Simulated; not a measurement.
The system is SiC (Moissanite 3C).

```
Si C
1.0
     0.00000    2.17900    2.17900
     2.17900    0.00000    2.17900
     2.17900    2.17900    0.00000
Si C
1 1
Direct
  0.00000 0.00000 0.00000
  0.75000 0.75000 0.75000
```

```yaml
Program: an electronic-structure code
Task: relaxation of cell and atoms
Functional: revPBE
Dispersion: D3(BJ)
Potentials_or_basis: built-in PAW
Cutoff: "420 eV (not typed: the program's choice for these potentials)"
k_mesh: 10 × 10 × 10
Occupations: fermi-dirac, width 0.05 eV
Spin: no spin polarisation
```

At the start: volume 10.35 Å³/atom.

Problem. How do energy, volume and symmetry change on relaxing?

Solution. It ends after 4 steps and the volume is 10.17 Å³/atom (-1.7 %); space group F-43m (No. 216, to 0.05 Å).

Step by step:
```tsv
step	energy change (eV)	largest force (eV/Å)	volume (Å³)
1	0.0000	0.0000	20.69
2	-0.0034	0.0000	20.51
3	-0.0045	0.0000	20.35
4	-0.0041	0.0000	20.35
```

Final structure:
```
Si C
1.0
     0.00000    2.16676    2.16676
     2.16676    0.00000    2.16676
     2.16676    2.16676    0.00000
Si C
1 1
Direct
  0.00000 0.00000 0.00000
  0.75000 0.75000 0.75000
```

Caveat: the plane-wave basis is chosen anew once the cell has moved, so the energies of steps on either side of that aren't comparable; the PAW data sets come from PBE, with cores solved anew for the run's functional, which leaves a small shift of forces and pressure.

Timing: the revPBE+D3(BJ) cell relaxation behind this (2 atoms in its input) needed 3.1 s (wall time) on 2 threads of Intel Xeon at 2.7 GHz, with a peak memory of 0.32 GiB. The command was `dft run input.yaml --threads 2 --pin off --max-ram 5632MiB --backend cpu --events-out ev --progress --plain --runs-dir out`. The host was shared, and the program was a development build.
